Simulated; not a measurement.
**MnAs: the effect of strain**

The system is MnAs.

```
As Mn
1.0
     3.71000    0.00000    0.00000
    -1.85500    3.21295    0.00000
     0.00000    0.00000    5.46336
As Mn
2 2
Direct
  0.66667 0.33333 0.75000
  0.33333 0.66667 0.25000
  0.00000 0.00000 0.50000
  0.00000 0.00000 0.00000
```

Alike in all runs:

| Item | Value |
| --- | --- |
| Program | unnamed code |
| Task | single point |
| Functional | PBE |
| Potentials or basis | built-in PAW |
| Cutoff | 420 eV (not typed: the program's choice for these potentials) |
| k mesh | 7 × 7 × 4 |
| Occupations | fermi-dirac, width 0.05 eV |
| Spin | collinear spin, ferromagnetic start |
| Starting moments | [0.0, 0.0, 4.0, 4.0] μB |
| Kind of strain | uniaxial |

```tsv
strain	pressure (GPa)	moment (μB)
-0.04	?	?
-0.02	-1.9	6.20
-0.01	-2.5	6.28
0	-3.2	6.33
0.01	-4.0	6.36
0.02	-4.7	6.40
0.04	-5.8	6.52
```

What does the run with strain -0.04 give?

Pressure -0.9 GPa; moment 5.97 μB.

Worked out: A parabola through the other rows of the pressure, of slope -81 GPa per unit of strain there, extrapolates to -0.3 GPa, against the run's -0.9. A parabola through the other rows of the moment, of slope 5.36 μB per unit of strain there, extrapolates to 6.11 μB, against the run's 5.97.

Caveats: only a ferromagnetic start was run, and an antiferromagnetic order may lie lower in energy.

Timing: 7 timed runs behind this (PBE single point; inputs of 4 atoms) took 5.2 to 6.6 s of wall time each (median 6.3 s), on 2 threads of Arm Neoverse V2. Launch command: `dft run input.yaml --threads 2 --pin off --max-ram 5632MiB --backend cpu --events-out ev --progress --plain --runs-dir out`. The hosts were shared with other jobs. The program was a development build.
